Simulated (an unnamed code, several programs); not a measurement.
ZrO2 (I4_1/amd) from a database structure, relaxed with PBE in the unnamed code (plane waves, PAW): the symmetry is I4_1/amd (No. 141, tetragonal); conventional cell a = 4.031 Å, c = 10.760 Å, 14.57 Å³ an atom. Around Zr lie 6 O at 2.08–2.16 Å; around O lie 3 Zr at 2.08–2.16 Å. The cell was then scaled with its shape and fractional coordinates held, which makes it stiffer than a relaxed compression. Spin-unpolarised throughout; all numbers are computed.

```
V (Å³/atom)  E (meV/atom)
     13.698         33.04
     14.572          0.00
     15.009          7.02
     15.446         26.78
```

**Question.** Pass a cubic E = c₀ + c₁u + c₂u² + c₃u³, with u = V − 14.681 Å³, through these points.

**Answer.** c₀ = 0.44, c₁ = +8.176, c₂ = 37.709, c₃ = -4.4236 (meV and Å³).

**Question.** Where is the minimum, and what bulk modulus follows?

**Answer.** dE/du = 0 at u = -0.106, so V₀ = 14.57 Å³. B = V₀ d²E/dV² = 14.57 × (2c₂ + 6c₃u) = 14.57 × 78.243 = 1140 meV/Å³, and 1 meV/Å³ is 0.16022 GPa: 183 GPa. A third-order Birch-Murnaghan fit to all five points gives 14.57 Å³ and 181 GPa.

**Question.** Predict the energy and the pressure at the withheld volume, 14.135 Å³.

**Answer.** With u = -0.546: E ≈ 7.94 meV and P = −dE/dV ≈ +5.92 GPa. The run gives 7.82 meV and, from its stress, +5.88 GPa.

Time and hardware: 5 of the runs behind this (PBE single point; inputs of 6 atoms) took 3.8 to 4.4 s of wall time each (median 4.2 s), on 2 threads of Arm Neoverse V1. Launch command: `dft run input.yaml --threads 2 --pin off --max-ram 3686MiB --backend cpu --events-out ev --progress --plain --runs-dir out`. The hosts were shared, and the unnamed code was a development build.
